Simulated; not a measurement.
An 11-atom cell of Sc2Si2O7 started from a crystallographic database, relaxed with r2SCAN: it is monoclinic, C2/m (No. 12); conventional cell a = 6.514 Å, b = 8.499 Å, c = 4.688 Å, β = 102.8°, 11.50 Å³ an atom. Around Sc lie 6 O at 2.09–2.19 Å; around Si lie 4 O at 1.61–1.63 Å; around O lie 2 Si at 1.61 Å; around O lie 1 Si at 1.63 Å and 2 Sc at 2.10 Å; around O lie 1 Si at 1.63 Å and 2 Sc at 2.09–2.19 Å. The primitive cell holds 11 atoms in 126.54 Å³. Calculated for a static, non-magnetic cell.

Computed values: PBE gives a gap of 4.41 eV and PBE0 (25 % exact exchange) 7.16 eV; one over PBE's mean ε∞ is 0.281. HSE06 (4×4×4) gives a least gap of 6.39 eV and a least direct gap of 6.58 eV. PBEsol's static dielectric constant, on its own cell and averaged over directions, is 10.5.

**What is the density?** The cell holds 2 Sc, 2 Si, 7 O: M = 2×44.956 + 2×28.085 + 7×15.999 = 258.08 u in V = 126.54 Å³. ρ = 1.66054 × M/V = 1.66054 × 258.08/126.54 = 3.387 g/cm³, for the static r2SCAN lattice.

**Taking the gap as linear in the share of unscreened exchange, estimate the gap of the hybrid whose share is 1/ε∞.** The slope is (7.16 − 4.41)/0.25 = 11.00 eV per unit share, so E_g ≈ 4.41 + 11.00 × 0.281 = 7.50 eV. The run with that share gives 7.52 eV (4×4×4 mesh), +0.02 eV from the straight line.

**At what wavelength does absorption set in by HSE06, excitons left aside?** λ = 1239.84 eV nm/E: 194 nm for the least gap, where it needs phonons and is weak, and 188 nm for direct transitions. That lies in the ultraviolet, so by this gap the crystal is transparent to visible light.

**As a gate dielectric 4 nm thick, what equivalent oxide thickness and capacitance would it have, with 3.9 for amorphous SiO₂?** EOT = t × 3.9/κ = 4 × 3.9/10.5 = 1.49 nm; C/A = ε₀κ/t = 8.854 × 10.5/4 = 23.2 fF/µm². This takes the ideal crystal's mean κ, without interface layers; the tensor is anisotropic (9.2, 10.0, 12.2), so an oriented film differs.

The meshes of the hybrids are coarse, so their gaps aren't converged to the digits shown.

Cost: 10 timed runs behind this needed 9.8 s to 4.3 min of wall time each (median 72 s), on 4 threads of Arm Neoverse V1. Of these: PBE band structure (11 atoms), 11 s; PBEsol relaxation (11 atoms), 29 s; PBE relaxation (11 atoms), 32 s; HSE06 single point (11 atoms), 2.3 min; PBE0 single point (11 atoms), 2.4 min; PBEsol phonon run, 4.3 min. Launch command: `dft run input.yaml --threads 4 --pin off --max-ram 7372MiB --backend cpu --events-out ev --progress --plain --runs-dir out`. Each time covers all that its run computed. The hosts were shared with other jobs. The program was a development build.
